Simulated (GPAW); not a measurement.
CuO:

```
Cu O
1.0
     4.16094    0.00000    0.00000
     0.00000    4.16094    0.00000
     0.00000    0.00000    3.88764
Cu O
3 3
Direct
  0.50000 0.00000 0.50000
  0.00000 0.50000 0.50000
  0.00000 0.00000 0.00000
  0.00000 0.00000 0.50000
  0.50000 0.00000 0.00000
  0.00000 0.50000 0.00000
```

Measurements of this composition are mostly on another form, of space group No. 15.

- Program: GPAW 26.7.0
- Task: relaxation of cell and atoms
- Functional: BLYP
- Potentials or basis: PAW data sets generated in the run's folder for this functional
- Cutoff: 800 eV
- Basis: pw
- k mesh: 4 × 4 × 4
- Occupations: fermi-dirac, width 0.05 eV
- Spin: no spin polarisation

At the start: pressure 8.1 GPa; volume 11.22 Å³/atom.

Where does the relaxation end?

Over 11 steps the energy falls by 25.7 meV/atom and the volume is 12.35 Å³/atom (+10.1 %); space group P4/mmm (No. 123, to 0.05 Å).

The path:
```
step  energy change (eV)  largest force (eV/Å)  pressure (GPa)  volume (Å³)
   1              0.0000                0.0000            8.11        67.31
   2             -0.0146                0.0000            7.43        67.58
   3             -0.1030                0.0000            0.62        70.73
   4             -0.1055                0.0000            0.16        71.00
   5             -0.1088                0.0000           -0.37        71.35
   6             -0.1158                0.0000           -1.07        71.96
   7             -0.1306                0.0000           -1.76        72.95
   8             -0.1473                0.0000           -1.73        74.12
   9             -0.1560                0.0000           -0.76        74.67
  10             -0.1552                0.0000           -0.30        74.46
  11             -0.1541                0.0000           -0.02        74.11
```

Final structure:
```xyz
6
Lattice="4.3976 0.0000 0.0000 0.0000 4.3976 0.0000 0.0000 0.0000 3.8323" Properties=species:S:1:pos:R:3 pbc="T T T"
Cu    2.1988    0.0000    1.9162
Cu    0.0000    2.1988    1.9162
Cu    0.0000    0.0000    0.0000
O     0.0000    0.0000    1.9162
O     2.1988    0.0000    0.0000
O     0.0000    2.1988    0.0000
```

Caveat: the k mesh is coarse (spacing up to 0.40 Å⁻¹), so the values aren't converged; with this Cu data set, volumes or pressures lay over 1.5 % or 2 GPa off other programs in two to four cells of ten; the real-space grid changes only in steps as the cell moves; an odd number of electrons without spin polarisation forces a metal; a magnetic or distorted state may lie lower; the run has no spin polarisation.

Run time: the BLYP cell relaxation behind this (6 atoms in its input) took 13 min of wall time on one thread of AMD EPYC 7R43 (Zen 3). The host was shared with other jobs.
